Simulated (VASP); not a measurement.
# HgSe (Fm-3m) in VASP: single point with r2SCAN

Aim: the single point of HgSe with r2SCAN.

Everything below comes from runs of VASP 6.6.1. Logs are shortened: lines on timing, memory, paths and dates and some standing lists are left out, and cuts for length are marked.

## (1) The structure

Symmetry: Fm-3m, No. 225, cubic system. Conventional cell: a = 5.809 Å, b = 5.809 Å, c = 5.809 Å, α = 90.00°, β = 90.00°, γ = 90.00°. Hg (site symmetry m-3m) is surrounded by 6 Se at 2.90 Å. Se (site symmetry m-3m) has 6 Hg at 2.90 Å as nearest neighbours.

Measurements of this composition are mostly on another form, of space group No. 216.

## (2) Single point, r2SCAN

File POSCAR:

```
HgSe
1.0
    0.0000000000      2.9046120000      2.9046120000
    2.9046120000      0.0000000000      2.9046120000
    2.9046120000      2.9046120000      0.0000000000
Hg Se
1 1
Direct
    0.0000000000      0.0000000000      0.0000000000
    0.5000000000      0.5000000000      0.5000000000
```

File INCAR.step1:

```
SYSTEM = HgSe
ALGO = Normal ; EDIFF = 1E-4
ENCUT = 520 ; GGA = PE
ISMEAR = 0 ; LASPH = .True.
LCHARG = .False. ; LREAL = .False.
LWAVE = .True. ; NBANDS = 16
NELM = 100 ; PREC = Accurate
SIGMA = 0.15
```

File INCAR.step2:

```
SYSTEM = HgSe
ALGO = Normal ; EDIFF = 1E-6
ENCUT = 520 ; ISIF = 2
ISMEAR = 0 ; ISTART = 1
LASPH = .True. ; LCHARG = .False.
LMIXTAU = .True. ; LREAL = .False.
LWAVE = .False. ; METAGGA = R2SCAN
NBANDS = 16 ; NELM = 100
PREC = Accurate ; SIGMA = 0.15
```

File KPOINTS:

```
k-points
0
Gamma
  14 14 14
  0 0 0
```

Potentials or basis: VASP PAW PBE potentials, release 64 (Hg, Se).

The run is started by

```sh
cat potpaw_PBE.64/Hg/POTCAR potpaw_PBE.64/Se/POTCAR > POTCAR
cp INCAR.step1 INCAR
mpirun -np 1 vasp_std > vasp.out
cp INCAR.step2 INCAR
mpirun -np 1 vasp_std > vasp.out
```

OUTCAR:

```text
SYSTEM = HgSe
   EDIFF = 1E-6
   ENCUT = 520
   ISIF = 2
   ISMEAR = 0
   ISTART = 1
   LASPH = .True.
   LREAL = .False.
   METAGGA = R2SCAN
   NELM = 100
   PREC = Accurate

 ion  position               nearest neighbor table
   1  0.000  0.000  0.000-   2 2.90   2 2.90   2 2.90   2 2.90   2 2.90   2 2.90
   2  0.500  0.500  0.500-   1 2.90   1 2.90   1 2.90   1 2.90   1 2.90   1 2.90

  LATTYP: Found a face centered cubic cell.
 ALAT       =     5.8092240000

  Lattice vectors:

 A1 = (   0.0000000000,   2.9046120000,   2.9046120000)
 A2 = (   2.9046120000,   0.0000000000,   2.9046120000)
 A3 = (   2.9046120000,   2.9046120000,   0.0000000000)

Analysis of symmetry for initial positions (statically):
=====================================================================
 Subroutine PRICEL returns:
 Original cell was already a primitive cell.

 Routine SETGRP: Setting up the symmetry group for a
 face centered cubic supercell.

 Subroutine GETGRP returns: Found 48 space group operations
 (whereof 48 operations were pure point group operations)
 out of a pool of 48 trial point group operations.

The static configuration has the point symmetry O_h .

Analysis of symmetry for dynamics (positions and initial velocities):
=====================================================================
 Subroutine PRICEL returns:
 Original cell was already a primitive cell.

 Routine SETGRP: Setting up the symmetry group for a
 face centered cubic supercell.

 Subroutine GETGRP returns: Found 48 space group operations
 (whereof 48 operations were pure point group operations)
 out of a pool of 48 trial point group operations.

The dynamic configuration has the point symmetry O_h .

 Subroutine INISYM returns: Found 48 space group operations
 (whereof 48 operations are pure point group operations),
 and found     1 'primitive' translations

----------------------------------------------------------------------------------------

                                     Primitive cell

  volume of cell :      49.0111

  direct lattice vectors                    reciprocal lattice vectors
     0.000000000  2.904612000  2.904612000    -0.172140031  0.172140031  0.172140031
     2.904612000  0.000000000  2.904612000     0.172140031 -0.172140031  0.172140031
     2.904612000  2.904612000  0.000000000     0.172140031  0.172140031 -0.172140031

  length of vectors
     4.107741684  4.107741684  4.107741684     0.298155280  0.298155280  0.298155280

  position of ions in fractional coordinates (direct lattice)
     0.000000000  0.000000000  0.000000000
     0.500000000  0.500000000  0.500000000

  ion indices of the primitive-cell ions
   primitive index   ion index
                 1           1
                 2           2

----------------------------------------------------------------------------------------

 KPOINTS: k-points

Automatic generation of k-mesh.
 Grid dimensions read from file:
 generate k-points for:   14   14   14

 Generating k-lattice:

  Cartesian coordinates                     Fractional coordinates (reciprocal lattice)
    -0.012295717  0.012295717  0.012295717     0.071428571  0.000000000  0.000000000
     0.012295717 -0.012295717  0.012295717     0.000000000  0.071428571  0.000000000
     0.012295717  0.012295717 -0.012295717     0.000000000  0.000000000  0.071428571

  Length of vectors
     0.021296806  0.021296806  0.021296806

  Shift w.r.t. Gamma in fractional coordinates (k-lattice)
     0.000000000  0.000000000  0.000000000

 Subroutine IBZKPT returns following result:
 ===========================================

 Found    104 irreducible k-points:

 Following reciprocal coordinates:
            Coordinates               Weight
  0.000000  0.000000  0.000000      1.000000
  0.071429  0.000000  0.000000      8.000000
  0.142857  0.000000  0.000000      8.000000
  0.214286  0.000000  0.000000      8.000000
  0.285714  0.000000  0.000000      8.000000
  0.357143  0.000000  0.000000      8.000000
[... 16 lines left out ...]
  0.214286  0.142857  0.000000     24.000000
  0.285714  0.142857  0.000000     24.000000
 [... further k-points ...]
   k-points           NKPTS =    104   k-points in BZ     NKDIM =    104   number of bands    NBANDS=     16
   number of dos      NEDOS =    301   number of ions     NIONS =      2
   total plane-waves  NPLWV =  32768
   dimension x,y,z NGX =    32 NGY =   32 NGZ =   32
   dimension x,y,z NGXF=    64 NGYF=   64 NGZF=   64
   ions per type =               1   1
   NGX,Y,Z   is equivalent  to a cutoff of  12.95, 12.95, 12.95 a.u.
   NGXF,Y,Z  is equivalent  to a cutoff of  25.90, 25.90, 25.90 a.u.
 SYSTEM =  HgSe
   PREC   = accura    normal or accurate (medium, high low for compatibility)
   ISTART =      1    job   : 0-new  1-cont  2-samecut
   ICHARG =      0    charge: 1-file 2-atom 10-const
   ISPIN  =      1    spin polarized calculation?
   LNONCOLLINEAR =      F non collinear calculations
   LSORBIT =      F    spin-orbit coupling
   LASPH  =      T    aspherical Exc in radial PAW
   ENCUT  =  520.0 eV  38.22 Ry    6.18 a.u.   7.64  7.64  7.64*2*pi/ulx,y,z
   NELM   =    100;   NELMIN=  2; NELMDL=  0     # of ELM steps
   EDIFF  = 0.1E-05   stopping-criterion for ELM
   LREAL  =      F    real-space projection
   EDIFFG = 0.1E-04   stopping-criterion for IOM
   NSW    =      0    number of steps for IOM
   IBRION =     -1    ionic relax: 0-MD 1-quasi-New 2-CG
   NFREE  =      0    steps in history (QN), initial steepest desc. (CG)
   ISIF   =      2    stress and relaxation
   ISYM   =      2    0-nonsym 1-usesym 2-fastsym
   POTIM  = 0.5000    time-step for ionic-motion
   TEBEG  =    0.0;   TEEND  =   0.0 temperature during run
   PSTRESS=    0.0 pullay stress
   NELECT =      18.0000    total number of electrons
   NUPDOWN=      -1.0000    fix difference up-down
   EMIN   =  10.00;   EMAX   =-10.00  energy-range for DOS
   EFERMI =   0.00;   METHOD = LEGACY
   ISMEAR =     0;   SIGMA  =   0.15  broadening in eV -4-tet -1-fermi 0-gaus
   EFERMI_NEDOS =   21; number of points for ismear=-14 and -15
   IALGO  =     38    algorithm
   IMIX   =      4    mixing-type and parameters
     AMIX     =   0.40;   BMIX     =  1.00
     AMIX_MAG =   1.60;   BMIX_MAG =  1.00
  volume/ion in A,a.u.               =      24.51       165.37
  Fermi-wavevector in a.u.,A,eV,Ry     =   1.172378  2.215473 18.700792  1.374469
  Thomas-Fermi vector in A             =   2.308807
   LORBIT       =      0    0 simple, 1 ext, 2 COOP (PROOUT), +10 PAW based schemes
   METAGGA = R2SCAN    functional components
   LHFCALC =     F    Hartree Fock is set to
   AEXX    =    0.0000 exact exchange contribution
   IVDW    =     0    specifies the selected vdW correction
   LEPSILON=     F    determine dielectric tensor
   LRPA    =     F    only Hartree local field effects (RPA)
 non-spin polarized calculation
 Gauss-broadening in eV      SIGMA  =   0.15
  energy-cutoff  :      520.00
  volume of cell :       49.01
 maximum number of plane-waves:      1363
   NGX = 15   NGY = 15   NGZ = 15

 number of electron      18.0000003 magnetization

 Free energy of the ion-electron system (eV)
  ---------------------------------------------------
  ext. energy  EPLUGINS =         0.00000000
  ---------------------------------------------------
  free energy    TOTEN  =       -63.86501135 eV

  energy without entropy =      -63.85301057  energy(sigma->0) =      -63.85901096

 E-fermi :   2.2831     XC(G=0): -10.5938

 val. band max:        2.2796126416   @ k =  -0.2857   0.2143   0.0000
 cond. band min:       2.3020955518   @ k =  -0.2143   0.1429   0.0000
 fundamental gap:      0.0224829101
 Fermi energy:         2.2830940960

 k-point     1 :       0.0000    0.0000    0.0000
  band No.  band energies     occupation
      1     -11.4313      2.00000
      2      -4.2697      2.00000
      3      -4.2697      2.00000
      4      -4.2472      2.00000
      5      -4.2472      2.00000
      6      -4.2472      2.00000
[... 8 lines left out ...]
     15      12.5429      0.00000
     16      12.5429      0.00000

 k-point     2 :       0.0714    0.0000    0.0000
  band No.  band energies     occupation
      1     -11.3924      2.00000
      2      -4.2945      2.00000
      3      -4.2945      2.00000
      4      -4.2552      2.00000
      5      -4.2377      2.00000
      6      -4.2377      2.00000
[... 8 lines left out ...]
     15      12.4923      0.00000
     16      12.5023      0.00000

 k-point     3 :       0.1429    0.0000    0.0000
  band No.  band energies     occupation
      1     -11.2799      2.00000
      2      -4.3666      2.00000
      3      -4.3666      2.00000
      4      -4.2836      2.00000
      5      -4.2064      2.00000
      6      -4.2064      2.00000
[... 8 lines left out ...]
     15      12.6890      0.00000
     16      12.6890      0.00000

 k-point     4 :       0.2143    0.0000    0.0000
  band No.  band energies     occupation
      1     -11.1068      2.00000
      2      -4.4667      2.00000
      3      -4.4667      2.00000
      4      -4.3462      2.00000
      5      -4.1599      2.00000
      6      -4.1599      2.00000
[... 8 lines left out ...]
     15      13.0970      0.00000
     16      13.0970      0.00000
[... 324 lines left out ...]
 k-point    22 :       0.1429    0.1429    0.0000
  band No.  band energies     occupation
      1     -11.2391      2.00000
      2      -4.4879      2.00000
      3      -4.2813      2.00000
      4      -4.2459      2.00000
      5      -4.2116      2.00000
      6      -4.2116      2.00000
[... 8 lines left out ...]
     15      14.4581      0.00000
     16      14.4581      0.00000

 k-point    23 :       0.2143    0.1429    0.0000
  band No.  band energies     occupation
      1     -11.1223      2.00000
      2      -4.5739      2.00000
      3      -4.3023      2.00000
      4      -4.2863      2.00000
      5      -4.1875      2.00000
      6      -4.1593      2.00000
[... 8 lines left out ...]
     15      14.4374      0.00000
     16      14.6329      0.00000

 k-point    24 :       0.2857    0.1429    0.0000
  band No.  band energies     occupation
      1     -10.9592      2.00000
      2      -4.6495      2.00000
      3      -4.3702      2.00000
      4      -4.3395      2.00000
      5      -4.1540      2.00000
      6      -4.0977      2.00000
[... 8 lines left out ...]
     15      14.3451      0.00000
     16      14.8328      0.00000

 [... further k-points ...]

------------------------ aborting loop because EDIFF is reached ----------------------------------------

  FORCE on cell =-STRESS in cart. coord.  units (eV):
  Direction    XX          YY          ZZ          XY          YZ          ZX
  --------------------------------------------------------------------------------------
  -------------------------------------------------------------------------------------
  Total       -0.5695156     -0.5695156     -0.5695156      0.0000000      0.0000000     -0.0000000
  in kB      -18.6175194    -18.6175194    -18.6175194      0.0000000      0.0000000     -0.0000000
  external PRESSURE =     -18.6175194 kB  Pullay stress =       0.0000000 kB

 VOLUME and BASIS-vectors are now :
 -----------------------------------------------------------------------------
  energy-cutoff  :      520.00
  volume of cell :       49.01
      direct lattice vectors                 reciprocal lattice vectors
     0.000000000  2.904612000  2.904612000    -0.172140031  0.172140031  0.172140031
     2.904612000  0.000000000  2.904612000     0.172140031 -0.172140031  0.172140031
     2.904612000  2.904612000  0.000000000     0.172140031  0.172140031 -0.172140031

 POSITION                                       TOTAL-FORCE (eV/Angst)
 -----------------------------------------------------------------------------------
      0.00000      0.00000      0.00000         0.000000     -0.000000      0.000000
      2.90461      2.90461      2.90461        -0.000000      0.000000     -0.000000
 -----------------------------------------------------------------------------------
    total drift:                                0.000000     -0.000000     -0.000000

  FREE ENERGIE OF THE ION-ELECTRON SYSTEM (eV)
  ---------------------------------------------------
  free  energy   TOTEN  =       -63.8650113512 eV

  energy  without entropy=      -63.8530105684  energy(sigma->0) =      -63.85901096
```

Run time: 3.4 min. Hardware: 1 thread of Intel Xeon Platinum 8259CL at 2.50GHz (Skylake/Cascade Lake), shared host; peak memory 0.25 GiB.

Results:

```
Free energy            : -63.8650 eV
Pressure               : -1.9 GPa
Band gap on the k mesh : none (metal or under the smearing width)
```

Levels at points of the mesh, in eV from the Fermi level:
```
           k point  band 5  band 6  band 7  band 8  band 9  band 10  band 11  band 12  band 13  band 14
(0.00, 0.00, 0.00)   -6.53   -6.53   -1.07   -1.01   -1.01    -1.01     9.70     9.70     9.70    10.26
(0.50, 0.00, 0.00)   -6.30   -6.30   -5.18    0.15    0.15     3.34     4.64     5.60     5.60    12.01
(0.50, 0.50, 0.00)   -6.21   -5.73   -4.24   -2.34   -2.34    -1.94     6.56     9.86    10.66    10.66
```

Caveat: the PAW data sets were made with another functional, which shifts forces and pressure a little. Spin-orbit coupling is left out, which matters for the levels of Hg.
